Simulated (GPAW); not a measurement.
The system is TiAs.

```
CELL_PARAMETERS angstrom
3.65000 0.00000 0.00000
-1.82500 3.16099 0.00000
0.00000 0.00000 12.30000
ATOMIC_POSITIONS crystal
As 0.66667 0.33333 0.25000
As 0.33333 0.66667 0.75000
As 0.00000 0.00000 0.50000
As 0.00000 0.00000 0.00000
Ti 0.66667 0.33333 0.87500
Ti 0.33333 0.66667 0.37500
Ti 0.66667 0.33333 0.62500
Ti 0.33333 0.66667 0.12500
```

* Program: GPAW 26.7.0
* Task: relaxation of cell and atoms
* Functional: RPBE
* Dispersion: D3
* Potentials or basis: the program's PAW data sets (release 1.2.1) made for this functional
* Cutoff: 600 eV
* Basis: pw
* k mesh: 5 × 5 × 2
* Occupations: fermi-dirac, width 0.05 eV
* Spin: no spin polarisation

At the start: pressure -3.1 GPa; volume 17.74 Å³/atom.

**Question.** How do energy, volume and symmetry change on relaxing?

**Answer.** Over 15 steps the energy falls by 27.4 meV/atom and the volume is 17.19 Å³/atom (-3.1 %); space group P6_3/mmc (No. 194, to 0.05 Å).

Step by step:
```csv
step,energy change (eV),largest force (eV/Å),pressure (GPa),volume (Å³)
1,0.0000,0.7648,-3.14,141.91
2,-0.0379,0.7059,-3.07,141.65
3,-0.1004,0.9264,-0.10,138.02
4,-0.2031,0.0999,-1.99,139.76
5,-0.2100,0.0471,-1.63,139.33
6,-0.2122,0.0885,-1.37,139.01
7,-0.2156,0.1257,-0.62,138.14
8,-0.2166,0.0863,0.03,137.39
9,-0.2164,0.0186,0.25,137.13
10,-0.2165,0.0072,0.21,137.17
11,-0.2167,0.0213,0.15,137.24
12,-0.2174,0.0400,0.05,137.36
13,-0.2185,0.0503,-0.06,137.51
14,-0.2191,0.0407,-0.11,137.58
15,-0.2193,0.0154,-0.06,137.54
```

Final structure:
```cif
data_structure
_symmetry_space_group_name_H-M 'P 1'
_symmetry_Int_Tables_number 1
_cell_length_a 3.6317
_cell_length_b 3.6317
_cell_length_c 12.0421
_cell_angle_alpha 90.000
_cell_angle_beta 90.000
_cell_angle_gamma 120.000
_cell_volume 137.54
loop_
_atom_site_label
_atom_site_type_symbol
_atom_site_fract_x
_atom_site_fract_y
_atom_site_fract_z
_atom_site_occupancy
As1 As 0.66667 0.33333 0.25000 1
As2 As 0.33333 0.66667 0.75000 1
As3 As 0.00000 0.00000 0.50000 1
As4 As 0.00000 0.00000 0.00000 1
Ti1 Ti 0.66667 0.33333 0.88213 1
Ti2 Ti 0.33333 0.66667 0.38213 1
Ti3 Ti 0.66667 0.33333 0.61787 1
Ti4 Ti 0.33333 0.66667 0.11787 1
```

Caveat: the k mesh is coarse (spacing up to 0.40 Å⁻¹), so the values aren't converged; the real-space grid changes only in steps as the cell moves; pairwise dispersion overbinds metals, which lowers pressure and volume.

The RPBE+D3 cell relaxation behind this (8 atoms in its input) took 18 min on one thread of Arm Neoverse V1. The host was shared with other jobs.
